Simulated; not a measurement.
## TiSi under changes of volume

One of the cells (14.684 Å³/atom); the others are scaled copies at fixed shape and fractional positions:

```
Ti Si
1.0
     3.79895    0.00000    0.00000
     0.00000    1.80670    2.13948
     0.00000   -1.80670    2.13948
Ti Si
1 1
Direct
  0.00000 0.04484 0.04484
  0.50000 0.55666 0.55666
```

The cell comes from a database or a generator and needn't be the stable form of this composition.

| Quantity | Value |
| --- | --- |
| Program | unnamed code |
| Functional | r2SCAN |
| Potentials or basis | all-electron LAPW, scalar-relativistic |
| Cutoff | 238 eV (chosen from the basis error) |
| Basis error allowed | 0.001 eV/atom |
| k mesh | 7 × 10 × 10 |
| Occupations | fermi-dirac, width 0.05 eV |
| Spin | no spin polarisation |

```tsv
volume (Å³/atom)	energy over the lowest point (meV/atom)	pressure (GPa)	largest force (eV/Å)
13.803	14.99	7.5	0.068
14.097	4.44	4.0	0.061
14.391	0.00	0.9	0.054
14.684	1.08	-2.0	0.047
14.978	?	?	?
15.272	17.70	-6.9	0.033
15.566	32.31	-9.0	0.027
```

What does the run at 14.978 Å³/atom give?

Energy over the lowest point 7.14 meV/atom; pressure -4.6 GPa; largest force 0.040 eV/Å.

Worked out: A Birch-Murnaghan fit of order 3 (a polynomial in V^(-2/3)) to the other rows has its minimum at 14.48 Å³/atom with B0 = V·E''(V) = 144 GPa and B' = 4.1 at fixed shape and positions, which overstates the stiffness. It gives 7.14 meV/atom at 14.978 Å³/atom, against the run's 7.14, and -dE/dV = -4.6 GPa, against -4.6.

Energies are extrapolated to zero smearing.

Cost: 7 timed runs behind this (r2SCAN single point; inputs of 2 atoms) needed 1.8 to 2.5 min of wall time each (median 2.1 min), on one thread of Intel Xeon at 2.5 GHz (Skylake/Cascade Lake). Launch command: `dft run input.yaml --threads 1 --pin off --max-ram 3072MiB --backend cpu --events-out ev --progress --plain --runs-dir out`. The hosts were shared, and the program was a development build.
